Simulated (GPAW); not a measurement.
# CaF2 (Fluorite) (Fm-3m) in GPAW: a series of runs, part 2 of 2

GPAW 26.7.0. The steps go on from the part before.

## 4. Single point, TB-mBJ

run.py

```python
from ase import Atoms
from ase.dft.bandgap import bandgap
from ase.io import write
from gpaw import GPAW, PW

atoms = Atoms(['Ca', 'F', 'F'],
              cell=[[0.0, 2.731, 2.731],
                    [2.731, 0.0, 2.731],
                    [2.731, 2.731, 0.0]],
              scaled_positions=[[0.0, 0.0, 0.0],
                                [0.75, 0.75, 0.75],
                                [0.25, 0.25, 0.25]],
              pbc=True)

calc = GPAW(mode=PW(800),
            xc='TB09',
            kpts={'size': (8, 8, 8), 'gamma': True},
            occupations={'name': 'fermi-dirac', 'width': 0.05},
            nbands=22,
            convergence={'density': 1e-05, 'energy': 1e-05},
            eigensolver='cg',
            maxiter=150,
            txt='gpaw.txt')
atoms.calc = calc
energy = atoms.get_potential_energy()
calc.write('gs.gpw')
write('result.traj', atoms)
print('Fermi level:', round(calc.get_fermi_level(), 4), 'eV')
print(f'Gap: {bandgap(calc)[0]:.4f} eV, direct: {bandgap(calc, direct=True)[0]:.4f} eV')
```

Potentials or basis: GPAW PAW data sets for LDA (gpaw-data 1.2.1), pw.

On the command line:

```console
$ OMP_NUM_THREADS=1 python run.py
```

gpaw.txt:

```text
___ ___ ___ _ _ _
 |   |   |_  | | | |
 | | | | | . | | | |
 |__ |  _|___|_____|  26.7.0
 |___|_|

Input parameters:
  convergence: {density: 1e-05,
                energy: 1e-05}
  eigensolver: cg
  kpts: {gamma: True,
         size: (8, 8, 8)}
  maxiter: 150
  mode: {ecut: 800.0,
         name: pw}
  nbands: 22
  occupations: {name: fermi-dirac,
                width: 0.05}
  xc: TB09

System changes: positions, numbers, cell, pbc, initial_charges, initial_magmoms

Initialize ...

species:
  Ca:
    name:    Calcium
    Z:       20.0
    valence: 10
    core:    10
    charge:  0.0  # [|e|]
    compensation charges:
      type: gauss
      rc: 0.37  # [Å]
      lmax: 2
    cutoffs:
      filter: 2.10  # [Å]
      core: 1.17  # [Å]
    projectors
    | kind |    occ | energy [eV] | rcut [Å] |
    |------|--------|-------------|----------|
    |   3s |  2.000 |     -46.826 |    1.175 |
    |   4s |  2.000 |      -3.864 |    1.175 |
    |   3p |  6.000 |     -27.986 |    1.154 |
    |    p |        |      -0.774 |    1.154 |
    |    d |        |       0.000 |    0.937 |

    Using partial waves for Ca as LCAO basis

  F:
    name:    Fluorine
    Z:       9.0
    valence: 7
    core:    2
    charge:  0.0  # [|e|]
    compensation charges:
      type: gauss
      rc: 0.20  # [Å]
      lmax: 2
    cutoffs:
      filter: 1.14  # [Å]
      core: 0.74  # [Å]
    projectors
    | kind |    occ | energy [eV] | rcut [Å] |
    |------|--------|-------------|----------|
    |   2s |  2.000 |     -29.647 |    0.635 |
    |   2p |  5.000 |     -11.293 |    0.635 |
    |    s |        |      -2.435 |    0.635 |
    |    p |        |      15.918 |    0.635 |
    |    d |        |       0.000 |    0.635 |

    Using partial waves for F as LCAO basis

Reference energy: -23864.330439  # eV

Spin-paired calculation

Convergence criteria:
 Maximum [total energy] change in last 3 cyles: 1e-05 eV / valence electron
 Maximum integral of absolute [dens]ity change: 1e-05 electrons / valence electron
 Maximum integral of absolute [eigenst]ate change: 4e-08 eV^2 / valence electron
 Maximum number of scf [iter]ations: 150
 (Square brackets indicate name in SCF output, whereas a 'c' in
 the SCF output indicates the quantity has converged.)

Symmetries present (total): 48

  ( 1  0  0)  ( 1  0  0)  ( 1  0  0)  ( 1  0  0)  ( 1  0 -1)  ( 1  0 -1)
  ( 1  0 -1)  ( 1 -1  0)  ( 0  1  0)  ( 0  0  1)  ( 1  0  0)  ( 1 -1  0)
  ( 1 -1  0)  ( 1  0 -1)  ( 0  0  1)  ( 0  1  0)  ( 1 -1  0)  ( 1  0  0)

  ( 1  0 -1)  ( 1  0 -1)  ( 1 -1  0)  ( 1 -1  0)  ( 1 -1  0)  ( 1 -1  0)
  ( 0  1 -1)  ( 0  0 -1)  ( 1  0  0)  ( 1  0 -1)  ( 0 -1  1)  ( 0 -1  0)
  ( 0  0 -1)  ( 0  1 -1)  ( 1  0 -1)  ( 1  0  0)  ( 0 -1  0)  ( 0 -1  1)

  ( 0  1  0)  ( 0  1  0)  ( 0  1  0)  ( 0  1  0)  ( 0  1 -1)  ( 0  1 -1)
  ( 1  0  0)  ( 0  1 -1)  ( 0  0  1)  (-1  1  0)  ( 1  0 -1)  ( 0  1  0)
  ( 0  0  1)  (-1  1  0)  ( 1  0  0)  ( 0  1 -1)  ( 0  0 -1)  (-1  1  0)

  ( 0  1 -1)  ( 0  1 -1)  ( 0  0  1)  ( 0  0  1)  ( 0  0  1)  ( 0  0  1)
  ( 0  0 -1)  (-1  1  0)  ( 1  0  0)  ( 0  1  0)  ( 0 -1  1)  (-1  0  1)
  ( 1  0 -1)  ( 0  1  0)  ( 0  1  0)  ( 1  0  0)  (-1  0  1)  ( 0 -1  1)

  ( 0  0 -1)  ( 0  0 -1)  ( 0  0 -1)  ( 0  0 -1)  ( 0 -1  1)  ( 0 -1  1)
  ( 1  0 -1)  ( 0  1 -1)  ( 0 -1  0)  (-1  0  0)  ( 1 -1  0)  ( 0  0  1)
  ( 0  1 -1)  ( 1  0 -1)  (-1  0  0)  ( 0 -1  0)  ( 0 -1  0)  (-1  0  1)

  ( 0 -1  1)  ( 0 -1  1)  ( 0 -1  0)  ( 0 -1  0)  ( 0 -1  0)  ( 0 -1  0)
  ( 0 -1  0)  (-1  0  1)  ( 1 -1  0)  ( 0  0 -1)  ( 0 -1  1)  (-1  0  0)
  ( 1 -1  0)  ( 0  0  1)  ( 0 -1  1)  (-1  0  0)  ( 1 -1  0)  ( 0  0 -1)

  (-1  1  0)  (-1  1  0)  (-1  1  0)  (-1  1  0)  (-1  0  1)  (-1  0  1)
  ( 0  1  0)  ( 0  1 -1)  (-1  0  1)  (-1  0  0)  ( 0  0  1)  ( 0 -1  1)
  ( 0  1 -1)  ( 0  1  0)  (-1  0  0)  (-1  0  1)  ( 0 -1  1)  ( 0  0  1)

  (-1  0  1)  (-1  0  1)  (-1  0  0)  (-1  0  0)  (-1  0  0)  (-1  0  0)
  (-1  1  0)  (-1  0  0)  ( 0  0 -1)  ( 0 -1  0)  (-1  1  0)  (-1  0  1)
  (-1  0  0)  (-1  1  0)  ( 0 -1  0)  ( 0  0 -1)  (-1  0  1)  (-1  1  0)

512 k-points: 8 x 8 x 8 Monkhorst-Pack grid + [1/16,1/16,1/16]
29 k-points in the irreducible part of the Brillouin zone
       k-points in crystal coordinates                weights
   0:     0.00000000    0.00000000    0.00000000          1/512
   1:     0.12500000    0.12500000    0.00000000          6/512
   2:     0.12500000    0.12500000    0.12500000          8/512
   3:     0.25000000    0.12500000    0.12500000         12/512
   4:     0.25000000    0.25000000    0.00000000          6/512
   5:     0.25000000    0.25000000    0.12500000         24/512
   6:     0.25000000    0.25000000    0.25000000          8/512
   7:     0.37500000    0.25000000   -0.37500000         24/512
   8:     0.37500000    0.25000000    0.12500000         24/512
   9:     0.37500000    0.25000000    0.25000000         24/512
          ...
  28:     0.50000000    0.50000000    0.50000000          4/512

Wave functions: Plane wave expansion
  Cutoff energy: 800.000 eV
  Number of coefficients (min, max): 2060, 2120
  Pulay-stress correction: 0.000000 eV/Ang^3 (de/decut=0.000000)
  Using FFTW library
  ScaLapack parameters: grid=1x1, blocksize=None
  Wavefunction extrapolation:
    Improved wavefunction reuse through dual PAW basis

Occupation numbers: Fermi-Dirac:
  width: 0.0500  # eV

Eigensolver
   CG(niter=4, rtol=3.0e-01)

Densities:
  Coarse grid: 27*27*27 grid
  Fine grid: 54*54*54 grid
  Total Charge: 0.000000

Density mixing:
  Method: separate
  Backend: msr1
  Linear mixing parameter: 0.05
  old densities: 10
  Width of damping distribution: 1.1
  Damping of long wavelength oscillations: 20

Hamiltonian:
  XC and Coulomb potentials evaluated on a 54*54*54 grid
  Using the TB09 Exchange-Correlation functional
  External potential:
    NoExternalPotential

XC parameters: TB09 with 2 nearest neighbor stencil

Number of atoms: 3
Number of atomic orbitals: 13
Number of bands in calculation: 22
Number of valence electrons: 24
Bands to converge: occupied

... initialized

Initializing position-dependent things.

Density initialized from atomic densities
Creating initial wave functions:
  13 bands from LCAO basis set
  9 bands from random numbers

                    F

           F

       Ca

Atomic positions and initial magnetic moments

Positions:
   0 Ca     0.000000    0.000000    0.000000    ( 0.0000,  0.0000,  0.0000)
   1 F      4.096500    4.096500    4.096500    ( 0.0000,  0.0000,  0.0000)
   2 F      1.365500    1.365500    1.365500    ( 0.0000,  0.0000,  0.0000)

Unit cell:
           periodic     x           y           z      points  spacing
  1. axis:    yes    0.000000    2.731000    2.731000    27     0.1168
  2. axis:    yes    2.731000    0.000000    2.731000    27     0.1168
  3. axis:    yes    2.731000    2.731000    0.000000    27     0.1168

  Lengths:   3.862217   3.862217   3.862217
  Angles:   60.000000  60.000000  60.000000

Effective grid spacing dv^(1/3) = 0.1274

iter:   1  1444.454977
iter:   2  1450.155951   +1.73  -0.98
iter:   3  1454.955878   +0.88  -1.06
iter:   4  1459.082775   -0.11  -1.22
iter:   5  1467.573213   +0.02  -1.40
iter:   6  1468.825377   -0.28  -1.80
iter:   7  1469.899236   -0.92  -1.97
iter:   8  1469.875404   -1.38  -2.06
iter:   9  1470.518393   -2.32  -2.06
iter:  10  1473.946627   -1.18  -2.06
iter:  11  1473.989462   -1.49  -1.99
[... 6 lines left out ...]
iter:  18  1470.424292   -2.76  -3.30
iter:  19  1470.516976   -3.37  -3.27
iter:  20  1470.517009   -3.87  -3.93
iter:  21  1470.446280   -4.49  -3.85
iter:  22  1470.413967   -5.06  -4.44
iter:  23  1470.429311   -5.31  -4.40
iter:  24  1470.423441   -5.96  -4.62
iter:  25  1470.416826   -6.05  -4.93
iter:  26  1470.423725   -6.24  -4.78
iter:  27  1470.423687   -6.81  -5.00
iter:  28  1470.421640   -7.32  -5.31c
iter:  29  1470.422573   -8.38c -5.51c
iter:  30  1470.422842   -8.27c -6.10c
iter:  31  1470.422527   -8.49c -6.00c
iter:  32  1470.422463   -8.63c -6.34c
iter:  33  1470.422588c  -9.33c -6.26c

Converged after 33 iterations.

Dipole moment: (-0.000000, -0.000000, -0.000000) |e|*Ang

Energy contributions relative to reference atoms: (reference = -23864.330439)

Kinetic:        +46.819805
Potential:      -31.326499
External:        +0.000000
XC:            +1457.411210
Entropy (-ST):   -0.000000
Local:           -2.481928
SIC:             +0.000000
--------------------------
Free energy:   +1470.422588
Extrapolated:  +1470.422588

Showing only first 2 kpts
 Kpt  Band  Eigenvalues  Occupancy
  0    10      2.35250    2.00000
  0    11      2.35251    2.00000
  0    12     12.92870    0.00000
  0    13     12.92870    0.00000

  1    10      2.35518    2.00000
  1    11      2.35518    2.00000
  1    12     12.92662    0.00000
  1    13     13.00122    0.00000

Fermi level: 4.05570

Gap: 10.115 eV
Transition (v -> c):
  (s=0, k=24, n=11, [0.50, 0.50, 0.00]) -> (s=0, k=24, n=12, [0.50, 0.50, 0.00])
No difference between direct/indirect transitions
Writing to gs.gpw (mode='')
```

Hardware: 1 thread of Arm Neoverse V2, shared host.

What came out:

- Band gap on the k mesh: 10.11 eV, direct

Caveat: a model potential gives levels but no total energy; the PAW data sets were made with another functional, which shifts forces and pressure a little. A k mesh can miss the band edges.

## 5. The reference run

An earlier run on the cell as given: functional PBEsol; potentials or basis PAW data sets generated in the run's folder for this functional; cutoff 800 eV; basis pw; k mesh 8 × 8 × 8; occupations fermi-dirac, width 0.05 eV; no spin polarisation.

- Pressure: -3.0 GPa
- Band gap on the k mesh: 7.09 eV, indirect (least direct gap 7.35 eV)
